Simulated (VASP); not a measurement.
# CoH (Fm-3m) in VASP: reference runs, part 2 of 2

VASP 6.6.1.

### Step 5. Equation of state, PBE, collinear spin, ferromagnetic start, 6.01 Å³/atom (volume scaled by 0.96)

Input file INCAR:

```
SYSTEM = CoH
ALGO     = Normal         ! electronic algorithm
EDIFF    = 1E-7           ! SCF threshold, eV
ENCUT    = 520            ! plane-wave cutoff, eV
GGA      = PE             ! functional
ISIF     = 2              ! what is computed and relaxed
ISMEAR   = -1             ! smearing method
ISPIN    = 2              ! spin polarisation
LASPH    = .True.         ! aspherical terms in the spheres
LCHARG   = .False.        ! write CHGCAR
LMAXMIX  = 4              ! l up to which the mixer works
LORBIT   = 11             ! projections on sites
LREAL    = .False.        ! projectors in reciprocal space
LWAVE    = .False.        ! write WAVECAR
MAGMOM   = 2 0            ! initial moments
NBANDS   = 16             ! bands
NELM     = 100            ! most SCF steps
PREC     = Accurate       ! precision mode
SIGMA    = 0.05           ! smearing width, eV
```

Input file KPOINTS:

```
k-points
0
Gamma
  12 12 12
  0 0 0
```

Input file POSCAR:

```
CoH
1.0
    0.0000000000      1.8180537687      1.8180537687
    1.8180537687      0.0000000000      1.8180537687
    1.8180537687      1.8180537687      0.0000000000
Co H
1 1
Direct
    0.0000000000      0.0000000000      0.0000000000
    0.5000000000      0.5000000000      0.5000000000
```

Potentials or basis: VASP PAW PBE potentials, release 64 (Co, H).

On the command line:

```bash
$ cat potpaw_PBE.64/Co/POTCAR potpaw_PBE.64/H/POTCAR > POTCAR
$ mpirun -np 1 vasp_std > vasp.out
```

OUTCAR:

```text
SYSTEM = CoH
   EDIFF = 1E-7
   ENCUT = 520
   GGA = PE
   ISIF = 2
   ISMEAR = -1
   ISPIN = 2
   LASPH = .True.
   LORBIT = 11
   LREAL = .False.
   NELM = 100
   PREC = Accurate

 ion  position               nearest neighbor table
   1  0.000  0.000  0.000-   2 1.82   2 1.82   2 1.82   2 1.82   2 1.82   2 1.82
   2  0.500  0.500  0.500-   1 1.82   1 1.82   1 1.82   1 1.82   1 1.82   1 1.82

  LATTYP: Found a face centered cubic cell.
 ALAT       =     3.6361075374

  Lattice vectors:

 A1 = (   0.0000000000,   1.8180537687,   1.8180537687)
 A2 = (   1.8180537687,   0.0000000000,   1.8180537687)
 A3 = (   1.8180537687,   1.8180537687,   0.0000000000)

Analysis of symmetry for initial positions (statically):
=====================================================================
 Subroutine PRICEL returns:
 Original cell was already a primitive cell.

 Routine SETGRP: Setting up the symmetry group for a
 face centered cubic supercell.

 Subroutine GETGRP returns: Found 48 space group operations
 (whereof 48 operations were pure point group operations)
 out of a pool of 48 trial point group operations.

The static configuration has the point symmetry O_h .

Analysis of symmetry for dynamics (positions and initial velocities):
=====================================================================
 Subroutine PRICEL returns:
 Original cell was already a primitive cell.

 Routine SETGRP: Setting up the symmetry group for a
 face centered cubic supercell.

 Subroutine GETGRP returns: Found 48 space group operations
 (whereof 48 operations were pure point group operations)
 out of a pool of 48 trial point group operations.

The dynamic configuration has the point symmetry O_h .

Analysis of structural, dynamic, and magnetic symmetry:
=====================================================================
 Subroutine PRICEL returns:
 Original cell was already a primitive cell.

 Routine SETGRP: Setting up the symmetry group for a
 face centered cubic supercell.

[... 177 lines left out ...]

  energy without entropy =      -10.34936348  energy(sigma->0) =      -10.35412322

 E-fermi :  10.8745     XC(G=0): -13.6285

 val. band max:       10.8529140583   @ k =   0.5000   0.4167   0.0833
 cond. band min:      10.8749094759   @ k =   0.5000   0.3333   0.1667
 fundamental gap:      0.0219954176
 Fermi energy:        10.8745352686

 spin component 1

 k-point     1 :       0.0000    0.0000    0.0000
  band No.  band energies     occupation
      1      -1.9825      1.00000
      2       8.1409      1.00000
      3       8.1409      1.00000
      4       8.1409      1.00000
      5       9.2831      1.00000
      6       9.2831      1.00000
[... 739 lines left out ...]
      5      10.0118      1.00000
      6      10.0118      1.00000
[... 8 lines left out ...]
     15      51.3597      0.00000
     16      51.3597      0.00000

 [... further k-points ...]

 spin component 2

 k-point     1 :       0.0000    0.0000    0.0000
  band No.  band energies     occupation
      1      -2.0078      1.00000
      2       9.3800      1.00000
      3       9.3800      1.00000
      4       9.3800      1.00000
      5      10.3516      0.99997
      6      10.3516      0.99997
[... 739 lines left out ...]
      5      11.4246      0.00002
      6      11.4246      0.00002
[... 8 lines left out ...]
     15      51.3903      0.00000
     16      51.7078      0.00000

 [... further k-points ...]

------------------------ aborting loop because EDIFF is reached ----------------------------------------

  FORCE on cell =-STRESS in cart. coord.  units (eV):
  Direction    XX          YY          ZZ          XY          YZ          ZX
  --------------------------------------------------------------------------------------
  -------------------------------------------------------------------------------------
  Total        0.9281493      0.9281493      0.9281493      0.0000000      0.0000000     -0.0000000
  in kB      123.7309272    123.7309272    123.7309272      0.0000000      0.0000000     -0.0000000
  external PRESSURE =     123.7309272 kB  Pullay stress =       0.0000000 kB

 VOLUME and BASIS-vectors are now :
 -----------------------------------------------------------------------------
  energy-cutoff  :      520.00
  volume of cell :       12.02
      direct lattice vectors                 reciprocal lattice vectors
     0.000000000  1.818053769  1.818053769    -0.275019369  0.275019369  0.275019369
     1.818053769  0.000000000  1.818053769     0.275019369 -0.275019369  0.275019369
     1.818053769  1.818053769  0.000000000     0.275019369  0.275019369 -0.275019369

 POSITION                                       TOTAL-FORCE (eV/Angst)
 -----------------------------------------------------------------------------------
      0.00000      0.00000      0.00000         0.000000      0.000000      0.000000
      1.81805      1.81805      1.81805         0.000000      0.000000      0.000000
 -----------------------------------------------------------------------------------
    total drift:                                0.000000     -0.000000     -0.000000

  FREE ENERGIE OF THE ION-ELECTRON SYSTEM (eV)
  ---------------------------------------------------
  free  energy   TOTEN  =       -10.3588829690 eV

  energy  without entropy=      -10.3493634799  energy(sigma->0) =      -10.35412322

 total charge

# of ion       s       p       d       tot
------------------------------------------
    1        0.416   0.577   7.469   8.462
    2        0.519   0.045   0.000   0.563
--------------------------------------------------
tot          0.935   0.622   7.469   9.025

 magnetization (x)

# of ion       s       p       d       tot
------------------------------------------
    1       -0.008  -0.022   1.189   1.159
    2       -0.006  -0.003   0.000  -0.009
--------------------------------------------------
tot         -0.014  -0.026   1.189   1.149
```

OSZICAR:

```text
N       E                     dE             d eps       ncg     rms          rms(c)
DAV:   1     0.286539679939E+02    0.28654E+02   -0.42614E+03  4920   0.784E+02
DAV:   2    -0.101984774779E+02   -0.38852E+02   -0.35540E+02  5176   0.151E+02
DAV:   3    -0.115123521607E+02   -0.13139E+01   -0.13096E+01  5872   0.278E+01
DAV:   4    -0.115204514410E+02   -0.80993E-02   -0.80983E-02  5672   0.202E+00
DAV:   5    -0.115205572339E+02   -0.10579E-03   -0.10579E-03  6024   0.219E-01    0.130E+01
DAV:   6    -0.106430349190E+02    0.87752E+00   -0.12383E+01  6504   0.379E+01    0.520E+00
DAV:   7    -0.103826732111E+02    0.26036E+00   -0.17428E+00  5792   0.138E+01    0.303E+00
DAV:   8    -0.103628044800E+02    0.19869E-01   -0.26638E-02  6336   0.996E-01    0.158E+00
DAV:   9    -0.103592824559E+02    0.35220E-02   -0.41380E-03  6720   0.327E-01    0.338E-01
DAV:  10    -0.103589057992E+02    0.37666E-03   -0.49175E-04  7648   0.119E-01    0.762E-02
DAV:  11    -0.103588796557E+02    0.26144E-04   -0.54947E-05  6784   0.475E-02    0.204E-02
DAV:  12    -0.103588829991E+02   -0.33434E-05   -0.36975E-06  5288   0.202E-02    0.656E-03
DAV:  13    -0.103588829690E+02    0.30040E-07   -0.10669E-07  5528   0.367E-03
   1 F= -.10358883E+02 E0= -.10354123E+02  d E =-.951949E-02  mag=     1.1303
```

stdout:

```text
POSCAR found type information on POSCAR CoH
 POSCAR found :  2 types and       2 ions
 scaLAPACK will be used
 LDA part: xc-table for (Slater+PW92), standard interpolation
 POSCAR, INCAR and KPOINTS ok, starting setup
 FFT: planning ... GRIDC
 FFT: planning ... GRID_SOFT
 FFT: planning ... GRID
 WAVECAR not read
 entering main loop
```

It took 19 s on 1 thread of AMD EPYC 9R45 (Zen 5), shared host; peak memory 0.11 GiB.

What came out:

```
Free energy                                           : -10.3589 eV
Pressure                                              : 12.4 GPa
Band gap on the k mesh                                : none (metal or under the smearing width)
Net moment                                            : 1.13 μB per cell
Site moments                                          : Co +1.16; H -0.01 μB
Valence electrons inside the program's atomic spheres : Co 8.46; H 0.56
```

### Step 6. Equation of state, PBE, collinear spin, ferromagnetic start, 6.13 Å³/atom (volume scaled by 0.98)

Input file INCAR:

```
SYSTEM = CoH
PREC = Accurate ; ENCUT = 520
EDIFF = 1E-7 ; ISMEAR = -1
SIGMA = 0.05 ; LREAL = .False.
LASPH = .True. ; NELM = 120
ALGO = Normal ; ISIF = 2
LWAVE = .False. ; LCHARG = .False.
ISPIN = 2 ; MAGMOM = 2 0
LORBIT = 11 ; LMAXMIX = 4
GGA = PE ; NBANDS = 16
```

Input file KPOINTS:

```
Automatic mesh
0
Gamma
  12 12 12
  0 0 0
```

Input file POSCAR:

```
CoH
1.0
    0.0000000000      1.8305924668      1.8305924668
    1.8305924668      0.0000000000      1.8305924668
    1.8305924668      1.8305924668      0.0000000000
Co H
1 1
Direct
    0.0000000000      0.0000000000      0.0000000000
    0.5000000000      0.5000000000      0.5000000000
```

Potentials or basis: VASP PAW PBE potentials, release 64 (Co, H).

On the command line:

```bash
$ cat potpaw_PBE.64/Co/POTCAR potpaw_PBE.64/H/POTCAR > POTCAR
$ mpirun -np 1 vasp_std > vasp.out
```

Run time: 18 s. Hardware: 1 thread of AMD EPYC 9R45 (Zen 5), shared host; peak memory 0.11 GiB.

It converged, with:

| Item | Value |
| --- | --- |
| Free energy | -10.3743 eV |
| Pressure | 7.1 GPa |
| Band gap on the k mesh | none (metal or under the smearing width) |
| Net moment | 1.15 μB per cell |
| Site moments | Co +1.18; H -0.01 μB |
| Valence electrons inside the program's atomic spheres | Co 8.42; H 0.56 |

### Step 7. Equation of state, PBE, collinear spin, ferromagnetic start, 6.38 Å³/atom (volume scaled by 1.02)

Input file INCAR:

```
SYSTEM = CoH
  ALGO = Normal
  EDIFF = 1E-7
  ENCUT = 520
  GGA = PE
  ISIF = 2
  ISMEAR = -1
  ISPIN = 2
  LASPH = .TRUE.
  LCHARG = .FALSE.
  LMAXMIX = 4
  LORBIT = 11
  LREAL = .FALSE.
  LWAVE = .FALSE.
  MAGMOM = 2 0
  NBANDS = 16
  NELM = 150
  PREC = Accurate
  SIGMA = 0.05
```

Input file KPOINTS:

```
k-points
0
G
  12 12 12
  0 0 0
```

Input file POSCAR:

```
CoH
1.0
    0.0000000000      1.8551671101      1.8551671101
    1.8551671101      0.0000000000      1.8551671101
    1.8551671101      1.8551671101      0.0000000000
Co H
1 1
Direct
    0.0000000000      0.0000000000      0.0000000000
    0.5000000000      0.5000000000      0.5000000000
```

On the command line:

```bash
$ cat potpaw_PBE.64/Co/POTCAR potpaw_PBE.64/H/POTCAR > POTCAR
$ mpirun -np 1 vasp_std > vasp.out
```

Wall time 18 s (1 thread of AMD EPYC 9R45 (Zen 5), shared host); peak memory 0.11 GiB.

Results (log left out):

| Property | Result |
| --- | --- |
| Free energy | -10.3824 eV |
| Pressure | -1.9 GPa |
| Band gap on the k mesh | none (metal or under the smearing width) |
| Net moment | 1.17 μB per cell |
| Site moments | Co +1.21; H -0.01 μB |
| Valence electrons inside the program's atomic spheres | Co 8.33; H 0.54 |

### Step 8. Equation of state, PBE, collinear spin, ferromagnetic start, 6.51 Å³/atom (volume scaled by 1.04)

Input file INCAR:

```
SYSTEM = CoH
ALGO = Normal
EDIFF = 1E-7
ENCUT = 520
GGA = PE
ISIF = 2
ISMEAR = -1
ISPIN = 2
LASPH = .TRUE.
LCHARG = .FALSE.
LMAXMIX = 4
LORBIT = 11
LREAL = .FALSE.
LWAVE = .FALSE.
MAGMOM = 2 0
NBANDS = 16
NELM = 100
PREC = Accurate
SIGMA = 0.05
```

KPOINTS is that of step 7.

Input file POSCAR:

```
CoH
1.0
    0.0000000000      1.8672139874      1.8672139874
    1.8672139874      0.0000000000      1.8672139874
    1.8672139874      1.8672139874      0.0000000000
Co H
1 1
Direct
    0.0000000000      0.0000000000      0.0000000000
    0.5000000000      0.5000000000      0.5000000000
```

On the command line:

```bash
$ cat potpaw_PBE.64/Co/POTCAR potpaw_PBE.64/H/POTCAR > POTCAR
$ mpirun -np 1 vasp_std > vasp.out
```

Wall time 18 s (1 thread of AMD EPYC 9R45 (Zen 5), shared host); peak memory 0.11 GiB.

The run converged. Its results:

| Quantity | Value |
| --- | --- |
| Free energy | -10.3766 eV |
| Pressure | -5.7 GPa |
| Band gap on the k mesh | none (metal or under the smearing width) |
| Net moment | 1.19 μB per cell |
| Site moments | Co +1.23; H -0.01 μB |
| Valence electrons inside the program's atomic spheres | Co 8.30; H 0.54 |

### Step 9. Equation of state, PBE, collinear spin, ferromagnetic start, 6.64 Å³/atom (volume scaled by 1.06)

Input file INCAR:

```
ALGO = Normal
EDIFF = 1E-7
ENCUT = 520
GGA = PE
ISIF = 2
ISMEAR = -1
ISPIN = 2
LASPH = True
LCHARG = False
LMAXMIX = 4
LORBIT = 11
LREAL = False
LWAVE = False
MAGMOM = 2 0
NBANDS = 16
NELM = 100
PREC = Accurate
SIGMA = 0.05
```

Input file KPOINTS:

```
k-points
0
Gamma
  12 12 12
```

Input file POSCAR:

```
CoH
1.0
    0.0000000000      1.8791073907      1.8791073907
    1.8791073907      0.0000000000      1.8791073907
    1.8791073907      1.8791073907      0.0000000000
Co H
1 1
Direct
    0.0000000000      0.0000000000      0.0000000000
    0.5000000000      0.5000000000      0.5000000000
```

Potentials or basis: VASP PAW PBE potentials, release 64 (Co, H).

On the command line:

```bash
$ cat potpaw_PBE.64/Co/POTCAR potpaw_PBE.64/H/POTCAR > POTCAR
$ mpirun -np 1 vasp_std > vasp.out
```

Wall time 19 s (1 thread of AMD EPYC 9R45 (Zen 5), shared host); peak memory 0.12 GiB.

The run converged. Its results:

* Free energy: -10.3652 eV
* Pressure: -9.1 GPa
* Band gap on the k mesh: none (metal or under the smearing width)
* Net moment: 1.21 μB per cell
* Site moments: Co +1.25; H -0.01 μB
* Valence electrons inside the program's atomic spheres: Co 8.26; H 0.53

### Step 10. Equation of state, PBE, collinear spin, ferromagnetic start

Potentials or basis: VASP PAW PBE potentials, release 64 (Co, H).

No new run: the results of the series are fitted here.

What came out:

```
Equilibrium volume                      : 6.33 Å³/atom
Bulk modulus                            : 213 GPa
Pressure derivative of the bulk modulus : 4.5
```

Energy against volume, from the lowest point:
```tsv
volume (Å³/atom)	energy (meV/atom)
5.884	23.81
6.009	11.75
6.134	4.05
6.260	0.27
6.385	0.00
6.510	2.89
6.635	8.58
```

### Step 11. The runs side by side

| task | cell | gap on the mesh (eV) | pressure (GPa) | moment (μB) |
| --- | --- | --- | --- | --- |
| single point | as given | none | 2.3 | 1.16 |
| single point | atoms moved at random, drawn with an rms of 0.05 Å | none | 2.6 | 1.16 |
| equation of state | as given | - | - | - |

Alike in all rows: level PBE; potentials or basis VASP PAW PBE potentials, release 64 (Co, H); spin collinear, ferromagnetic start; k mesh 12 × 12 × 12; cutoff (eV) 520; smearing fermi-dirac 0.05 eV.

Absolute energies hang on the potentials; compare differences alone.
